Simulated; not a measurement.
Structure from Materials Project entry mp-66 (possibly hypothetical), not relaxed further.

Input and log of a run on C: DFT, r2SCAN, all-electron LAPW, scalar-relativistic.

Command: `dft run input.yaml --threads 1 --pin off --max-ram 2048MiB --backend cpu --events-out ev --progress --plain --runs-dir out` The run took about 8.7 s on 1 thread of a shared machine.

```yaml
crystal:
  lattice:
    - [0.0, 1.7803725545, 1.7803725545]
    - [1.7803725545, 0.0, 1.7803725545]
    - [1.7803725545, 1.7803725545, 0.0]
  atoms:
    - { symbol: C, position: [0.0, 0.0, 0.0] }
    - { symbol: C, position: [0.25, 0.25, 0.25] }
kpoints:
  mp_grid: { grid: [14, 14, 14] }
  band_path:
    path:
      - [0.0, 0.0, 0.0]
      - [0.5, 0.0, 0.5]
      - [0.625, 0.25, 0.625]
      - [0.375, 0.375, 0.75]
      - [0.0, 0.0, 0.0]
      - [0.5, 0.5, 0.5]
      - [0.5, 0.25, 0.75]
      - [0.5, 0.0, 0.5]
    npoints: 14
scf:
  occupations: { method: fermi_dirac, width: 0.03 }
hamiltonian:
  xc: r2scan
  pseudopotentials: { kind: all_electron, lapw: { basis_error: 0.0005 } }
output:
  forces: true
  stress: true
  eigenvalues: true
  populations: true
  dos: { projected: true, de: 0.2, e_range: [-14, 8] }
```

The log:

```
C: projections on atomic orbitals take those of the free atom 1s2 2s2 2p2, of charge +0.00 (hamiltonian.pseudopotentials.projection_atoms)
LAPW: plane waves up to 11.351 Å⁻¹, error target 5.0e-4 eV per atom; small_component_spin mean_spin; C in spheres of 0.771 Å, 6 of its electrons in bands, Dirac shells []
Engine: dft
Pseudopotentials: kind: all_electron
Pseudopotential: C, LAPW, valence charge 6, Koelling and Harmon's equation, gaussian nucleus
Functional definition: r2SCAN
  parameter k0 = 0.174
  parameter k1 = 0.065
  parameter a1 = 4.9479
  exchange = r2scan_x(k0 = k0, k1 = k1, a1 = a1)
  correlation = r2scan_c
Crystal: 2 atoms, lattice volume = 11.287 Å³
Basis set: ecut = 490.8840795841316 eV, 283 PW (Γ), exchange–correlation at level 3
Bands: 10, of which v1, the nominal top of the filled ones, is band 6 counted from 1 (5 counted from 0)
Symmetry: 48 space group operations
Space group: Fd-3m (ITA 227), of the structure as read, at distance tolerance 2.2e-5 Å
k-points: 104 of 2744
Non-local potential: C, projectors of the file, none
Initial density: superposition of atomic densities (chi_scale 0.1, normalization cell)
Initial wavefunctions: plane waves of lowest kinetic energy (no species holds an atomic orbital)
Functional: x = r2scan, c = r2scan; τ floored in thin density (d = 2e-4 eV/Å³)
iter 1 solved again at ethr=1.17e-2 eV; its pass at ethr=1.00e-1 eV (dr2=1.40e0 eV) is discarded
SCF iter   1: F=—  HF=-2075.257487 eV  |F-HF|=—  |Δ(HF+E_count)|=         —  Δρ=1.33e-1  dr2=1.41e0  dr2_τ=1.05e-1  ethr=1.17e-2  ⟨swp⟩=2.0  Hψ=7689  notcnv=0
preconditioner: auto → none  [insulator: Δε(μ)=4.841 eV  Ē_g=20.870 eV  σ=0.030 eV  W_gap=1.00  n_scr=0 (ndim 8)  ℏωp=31.3 eV  f_vac=0.000  D(μ)=0.00/eV (n_scr^D=0)  ε∞_Penn≈3.2]
SCF iter   2: F=—  HF=-2075.016187 eV  |F-HF|=—  |Δ(HF+E_count)|=   2.41e-1  Δρ=5.70e-2  dr2=2.39e-1  dr2_τ=1.10e-2  ethr=1.17e-2  ⟨swp⟩=2.6  Hψ=2808  notcnv=0
iter 3 solved again at ethr=6.23e-6 eV; its pass at ethr=1.99e-3 eV (dr2=7.47e-4 eV) is discarded
SCF iter   3: F=—  HF=-2075.006310 eV  |F-HF|=—  |Δ(HF+E_count)|=   9.88e-3  Δρ=4.53e-3  dr2=7.40e-4  dr2_τ=6.17e-4  ethr=6.23e-6  ⟨swp⟩=2.5  Hψ=5452  notcnv=0
SCF iter   4: F=—  HF=-2075.007708 eV  |F-HF|=—  |Δ(HF+E_count)|=         —  Δρ=3.39e-4  dr2=3.20e-6  dr2_τ=1.31e-6  ethr=6.17e-6  ⟨swp⟩=2.0  Hψ=2589  notcnv=0
the basis was enlarged: its passes take 511.0 KiB over the memory plan, 1 of 1 planned eigensolver slots
SCF iter   5: F=-2075.007726 eV  HF=-2075.007726 eV  |F-HF|=1.63e-7  |Δ(HF+E_count)|=   1.79e-5  Δρ=1.95e-5  dr2=1.05e-8  dr2_τ=4.52e-9  ethr=2.67e-8  ⟨swp⟩=3.0  Hψ=2702  notcnv=0
SCF 1 converged in 5 iterations: F = -2075.007726 eV  dr2 = 1.05e-8
NSCF: frozen V_eff on 99 k-points
SCF converged after 5 iterations
Free energy (F): -2075.007726 eV
Harris-Foulkes:  -2075.007726 eV  (|F-HF|=1.63e-7)
Internal energy: -2075.007726 eV  (E = F + TS)
E sigma→0 (E₀):  -2075.007726 eV
Fermi energy:    15.863094 eV
--- Per-component energies (eV) ---
  E_band       = -991.261707
  E_kinetic    = 2067.593684
  E_xc         = -297.400904
  E_electrostatic = -3845.200506  (all electrons and nuclei)
  E_smearing   = -0.000000  (= −TS)
  E_closure    = 0.000000  (closes the sum)
  Σ components = -2075.007726   (vs F -2075.007726, Δ=0.00e0)
  Basis errors (estimates in eV, not in F): energy 3.9e-4 per atom: plane waves 3.6e-4 (2.2e-4 summed), levels above the bands 1.5e-232, relativity 4.4e-9, radial functions 2.3e-5, core shells 0.0e0; eigenvalues (radial functions only) 1.0e-6; not estimated: angular momenta, meshes, grids; target (lapw.basis_error) 5.0e-4; muffin-tin radii C 0.771 Å
--- Forces (eV/Å), atoms counted from 1 ---
  atom   1  C     -0.00000000     0.00000000    -0.00000000
  atom   2  C      0.00000000     0.00000000     0.00000000
  max |Σ_I F_I| component: 3.82e-17 eV/Å
--- Stress (GPa, compression-positive) ---
       -0.371099       0.000000      -0.000000
        0.000000      -0.371099       0.000000
       -0.000000       0.000000      -0.371099
  P = ⅓ Tr σ = -0.3711 GPa (-3.711 kbar)
--- Band table (eV; the first three rows and the last of 104) ---
  k-point 0: bands = ["-256.1416", "-256.1282", "-9.0468", "13.6950", "13.6950", "13.6950", "19.5838", "19.5838", "19.5838", "27.6721"]
  k-point 1: bands = ["-256.1415", "-256.1284", "-8.8988", "12.6925", "13.4353", "13.4353", "19.9248", "19.9248", "20.1825", "27.8189"]
  k-point 2: bands = ["-256.1411", "-256.1287", "-8.4561", "10.5119", "12.8318", "12.8318", "20.7230", "20.7230", "21.1989", "28.2490"]
  k-point 103: bands = ["-256.1349", "-256.1349", "0.8220", "0.8220", "5.0581", "5.0581", "24.1459", "24.1459", "27.5184", "27.5184"]
--- Löwdin populations: 2 sites ---
  site symbol       q [e]
     0      C      5.9838
     1      C      5.9838
  spilling = 0.002704 (of n_electrons = 12.000000)
```
